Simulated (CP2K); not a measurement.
Runs of CP2K 2026.2 on AlIr. It takes space group Pm-3m (No. 221, cubic). Conventional cell: a = 2.995 Å, b = 2.995 Å, c = 2.995 Å, α = 90.00°, β = 90.00°, γ = 90.00°. Ir (site symmetry m-3m) has 8 Al at 2.59 Å as nearest neighbours. Al (site symmetry m-3m) is surrounded by 8 Ir at 2.59 Å. The cell comes from a database or a generator and needn't be the stable form of this composition.

```csv
level,gap on the mesh (eV),pressure (GPa)
PBE,none,(a)
LDA,none,(b)
PBEsol,none,0.3
AM05,none,-0.6
BLYP,none,11.1
revPBE,none,5.6
HLE17,none,-17.3
```

Alike in all rows: task band structure; potentials or basis POTENTIAL_UZH Ir GTH-PBE-q17, Al GTH-PBE-q3; TZVP-MOLOPT-PBE-GTH basis; no spin polarisation; cell as given; k mesh 9 × 9 × 9; smearing fermi-dirac 0.05 eV.

Task: Estimate the missing entries.

Result: (a) 4.5; (b) -1.6.

Caveats: spin-orbit coupling is left out, which moves the levels of the heavy elements; the basis of atomic orbitals isn't converged, which shifts pressures, moduli and gaps; the potentials were made for another functional, which shifts forces and pressure (some runs); the potentials were made for a functional far from this one (some runs).

A k mesh can miss the band edges, and the runs leave out spin-orbit coupling on Ir.

A gap of «none» marks a metal or a gap under the smearing width.

Wall time of the runs with 2 atoms in the input: LDA band structure, 55 s; PBEsol band structure, 60 s; PBE band structure, 60 s; revPBE band structure, 61 s; AM05 band structure, 61 s; BLYP band structure, 69 s; HLE17 band structure, 2.6 min. They ran on one thread of Arm Neoverse V1. This isn't a like-for-like benchmark. The hosts were shared, so the times are rough.
